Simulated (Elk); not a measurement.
Compton profiles of BaTe (Fm-3m)

```
Ba Te
1.0
     0.00000    3.41000    3.41000
     3.41000    0.00000    3.41000
     3.41000    3.41000    0.00000
Ba Te
1 1
Direct
  0.00000 0.00000 0.00000
  0.50000 0.50000 0.50000
```

The conventional cell has a = 6.820 Å, b = 6.820 Å, c = 6.820 Å, α = 90.00°, β = 90.00°, γ = 90.00°. Around Ba (atom 1) lie 6 Te at 3.41 Å. Te (atom 2) has 6 Ba at 3.41 Å as nearest neighbours.

Level of theory, where no other is named: LDA, all-electron APW+lo in Elk 11.2.3 with local patches, scalar-relativistic. k mesh 8×8×8, Fermi-Dirac smearing of 0.027 eV, RKmax 7.5. Cell and positions are as listed in the database, not relaxed.

The momentum density of the 36 electrons in bands (cores left out) is summed up to 8 bohr⁻¹ and integrated over planes: J(p) = ∬ ρ(p) d²p⊥, in electrons a cell per bohr⁻¹, impulse approximation, no correlation correction.

(1) What are the directional profiles (Cartesian directions)?

(2) How many electrons have |p| along the first direction under 4 bohr⁻¹, and how large is the anisotropy?

Results:

(1) 

```
p (bohr⁻¹)  J[100]  J[110]  J[111]
      0.00  12.808  12.595  12.512
      0.25  12.301  12.189  12.216
      0.50   9.961  10.329  10.419
      0.75   7.466   7.427   7.367
      1.00   5.267   5.094   5.082
      1.25   3.881   3.937   3.960
      1.50   3.355   3.384   3.374
      1.75   3.020   3.017   3.014
      2.00   2.724   2.722   2.720
      2.25   2.421   2.424   2.426
      2.50   2.122   2.123   2.123
      2.75   1.838   1.820   1.817
      3.00   1.523   1.525   1.526
      3.25   1.240   1.254   1.254
      3.50   1.009   1.012   1.011
      3.75   0.811   0.800   0.800
      4.00   0.622   0.624   0.624
```

(2) Twice the area under J[100] is 32.83 (the cutoff trims the planes, and the coarse grid in p adds an error of a per cent or so) of 36; the rest lies at higher momentum, in the tails that orthogonality to the cores and any tightly bound shells give, or beyond the cutoff. Against J[100], the largest difference is J[111] − J[100] near p = 0.50, 0.457, or 3.6 % of J(0).

Caveats: this read-out of Elk was held against a second program or published values on a few crystals only; momentum cutoff trims the tails of tight shells.

Cost: the Elk run behind this (2 atoms in its input, one SCF iteration) took 2.7 min of wall time on one thread of Arm Neoverse V1. Command: `OMP_NUM_THREADS=1 elk`. The host was shared, so the time is rough.
